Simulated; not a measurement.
# SiC (Moissanite 3C): a single-point run

Aim: the field gradients at the nuclei of SiC (Moissanite 3C), from a sound single-point run.

Program: an electronic-structure code. Level of theory: Kohn-Sham DFT, with the functional, basis and potentials that each input names (as first typed). These are calculated values, not measurements.

## Step 1: The system as given

The structure is cubic, space group F-43m (No. 216). Conventional cell: a = 4.358 Å, b = 4.358 Å, c = 4.358 Å, α = 90.00°, β = 90.00°, γ = 90.00°. Si (site symmetry -43m) is surrounded by 4 C at 1.89 Å. C (site symmetry -43m) is surrounded by 4 Si at 1.89 Å.

Coordinates:

```cif
data_structure
_symmetry_space_group_name_H-M 'P 1'
_symmetry_Int_Tables_number 1
_cell_length_a 3.0816
_cell_length_b 3.0816
_cell_length_c 3.0816
_cell_angle_alpha 60.000
_cell_angle_beta 60.000
_cell_angle_gamma 60.000
_cell_volume 20.69
loop_
_atom_site_label
_atom_site_type_symbol
_atom_site_fract_x
_atom_site_fract_y
_atom_site_fract_z
_atom_site_occupancy
Si1 Si 0.00000 0.00000 0.00000 1
C1 C 0.25000 0.25000 0.25000 1
```

## Step 2: Input and run

Input file input.yaml:

```yaml
crystal:
  lattice:
    - [0.0, 2.179, 2.179]
    - [2.179, 0.0, 2.179]
    - [2.179, 2.179, 0.0]
  atoms:
    - { symbol: Si, position: [0.0, 0.0, 0.0] }
    - { symbol: C, position: [0.25, 0.25, 0.25] }
kpoints:
  mp_grid: { grid: [17, 17, 17] }
scf:
  occupations: { method: fermi_dirac, width: 0.02 }
  max_iter: 50
hamiltonian:
  xc: pbe
  pseudopotentials: { kind: paw }
  hubbard: { sites: [{ species: Si, l: f, u_eff: 30.0 }] }
output:
  forces: true
  stress: true
  populations: true
  efg: { contact_densities: true }
```

Command:

```sh
$ dft run input.yaml --threads 1 --pin off --max-ram 3072MiB --backend cpu --events-out ev --progress --plain --runs-dir out
```

Output:

```text
Error: inconsistent input (hamiltonian.hubbard.sites[].l, hamiltonian.hubbard.sites[].shell): the file of Si doesn't list 4f, and it can't be added: PBE doesn't bind the shell 4f of the free atom, whose level lies at +1.08 eV. Type an atom or ion with it (hamiltonian.pseudopotentials.projection_atoms), take another file or name another shell
```

Wall time 0.08 s (1 thread of Intel Xeon Platinum 8488C (Sapphire Rapids), shared host); peak memory 0.089 GiB.

## Step 3: Reading the log

Nothing was computed: the input was turned down at the start. The line that matters: «inconsistent input (hamiltonian.hubbard.sites[].l, hamiltonian.hubbard.sites[].shell): the file of Si doesn't list 4f, and it can't be added: PBE doesn't bind the shell 4f of the free atom, whose level lies at +1.08 eV ...»

In the input, hamiltonian.hubbard.sites is [{species: Si, l: f, u_eff: 30.0}]. U was placed on a shell that is absent, full or empty, where it has nothing to correct.

The cure: delete hamiltonian.hubbard.sites.

## Step 4: The mended run

Level of this run: DFT, PBE, plane-wave PAW, default files, scalar-relativistic.

Other changes include scf.max_iter.

input.yaml, as its differences from that of step 2:

```diff
@@ -12,3 +12,2 @@
   occupations: { method: fermi_dirac, width: 0.02 }
-  max_iter: 50
 hamiltonian:
@@ -16,3 +15,2 @@
   pseudopotentials: { kind: paw }
-  hubbard: { sites: [{ species: Si, l: f, u_eff: 30.0 }] }
 output:
```

Command:

```sh
$ dft run input.yaml --threads 1 --pin off --max-ram 3072MiB --backend cpu --events-out ev --progress --plain --runs-dir out
```

The main lines of its log:

```text
[...]
Basis set: ecut = 420 eV, 411 PW (Γ), exchange–correlation on 48×48×48 points (8 copies of the dense FFT grid, shifted against one another)
[...]
k-points: 165 of 4913 (time reversal used)
[...]
SCF iter   1: F=—  HF=-887.157118 eV  |F-HF|=—  |Δ(HF+E_count)|=         —  Δρ=2.26e-3  dr2=1.09e-3  ethr=1.77e-3  ⟨swp⟩=6.1  Hψ=11193  notcnv=0
preconditioner: auto → none  [insulator: Δε(μ)=1.377 eV  Ē_g=14.040 eV  σ=0.020 eV  W_gap=1.00  n_scr=0 (ndim 8)  ℏωp=23.1 eV  f_vac=0.000  D(μ)=0.00/eV (n_scr^D=0)  ε∞_Penn≈3.7]
SCF iter   2: F=—  HF=-887.157099 eV  |F-HF|=—  |Δ(HF+E_count)|=   1.85e-5  Δρ=8.39e-4  dr2=9.03e-5  ethr=1.36e-5  ⟨swp⟩=2.5  Hψ=3755  notcnv=0
[...]
SCF iter   5: F=-887.157138 eV  HF=-887.157138 eV  |F-HF|=1.26e-9  |Δ(HF+E_count)|=   1.63e-7  Δρ=3.01e-6  dr2=1.11e-9  ethr=3.46e-9  ⟨swp⟩=2.1  Hψ=1951  notcnv=0
SCF iter   6: F=-887.157138 eV  HF=-887.157138 eV  |F-HF|=4.16e-11  |Δ(HF+E_count)|=   1.77e-9  Δρ=4.10e-7  dr2=2.06e-11  ethr=1.38e-11  ⟨swp⟩=1.5  Hψ=3996  notcnv=0
[...]
SCF converged after 6 iterations
Free energy (F): -887.157138 eV
[...]
E sigma→0 (E₀):  -887.157138 eV
Fermi energy:    10.183906 eV
[...]
  P = ⅓ Tr σ = 3.2680 GPa (32.680 kbar)
[...]
```

Run time: 3.5 s. Hardware: 1 thread of Intel Xeon Platinum 8488C (Sapphire Rapids), shared host; peak memory 0.41 GiB.

Site by site (atoms counted from 1):

| site | atoms | first shell | V_zz (10²¹ V/m²) | η | C_Q (MHz) |
| --- | --- | --- | --- | --- | --- |
| Si | 1 | 4 C at 1.89 Å | 0.00 | – | – |
| C | 2 | 4 Si at 1.89 Å | 0.00 | – | – |

C_Q = eQV_zz/h, which is 24.18 MHz for Q = 1 b and V_zz = 10²¹ V/m²; η = (V_xx − V_yy)/V_zz. Quadrupole moments are those of Pyykkö's year-2017 table. A dash under C_Q marks elements without a common quadrupolar isotope.

## Step 5: Results

| quantity | value |
| --- | --- |
| first try | refused |
| cause | U on a missing shell |
| second try | converged, 6 SCF cycles |
| energy (zero set by the potentials) | -887.1571 eV |
| pressure | 3.27 GPa |
| gap on the mesh | 1.40 eV |
| largest force | 0.000 eV/Å |
| largest V_zz in size | 0.00 × 10²¹ V/m² at Si |

The second try converges in 6 SCF cycles.

These are semilocal Kohn-Sham gaps, which aren't the measured quantity. Such gaps usually fall short of the measured ones.
